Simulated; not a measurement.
NbPd₃, DFT, LDA, PAW with the program's default frozen-core files, scalar-relativistic, run on 1 thread of Arm Neoverse V2 on a shared host.

The geometry is COD entry 1522416, unchecked; take it as a test cell. The listed cell was then made from it by scaling, straining or moving an atom.

Command: `dft run input.yaml --threads 1 --pin off --max-ram 4096MiB --backend cpu --events-out ev --progress --plain --runs-dir out`

```yaml
crystal:
  lattice:
    - [-1.9737, 1.9737, 3.98]
    - [1.9737, -1.9737, 3.98]
    - [1.9737, 1.9737, -3.98]
  atoms:
    - { symbol: Nb, position: [0.0, 0.0, 0.0] }
    - { symbol: Pd, position: [0.75, 0.25, 0.5] }
    - { symbol: Pd, position: [0.25, 0.75, 0.5] }
    - { symbol: Pd, position: [0.5, 0.5, 0.0] }
kpoints:
  mp_grid: { grid: [15, 15, 15] }
scf:
  occupations: { method: fermi_dirac, width: 0.03 }
hamiltonian:
  xc: lda
  pseudopotentials: { kind: paw }
output:
  forces: true
  stress: true
  eigenvalues: true
  efg: { contact_densities: true }
```

Problem. How large is the problem that the program sets up?

Solution. 288 irreducible k-points, 1233 plane waves at Γ, 41 bands.

Problem. About how long does it take, and how much memory does it use?

Solution. 26 s of wall time for 6 SCF iterations, with a peak of 0.73 GiB. Times on shared machines scatter by tens of per cent.

Problem. And the same cell and mesh by crystal-made all-electron datasets, asked for forces, stress, eigenvalues, efg, on the same hardware?

Solution. 2.4 min, peak memory 2.1 GiB.
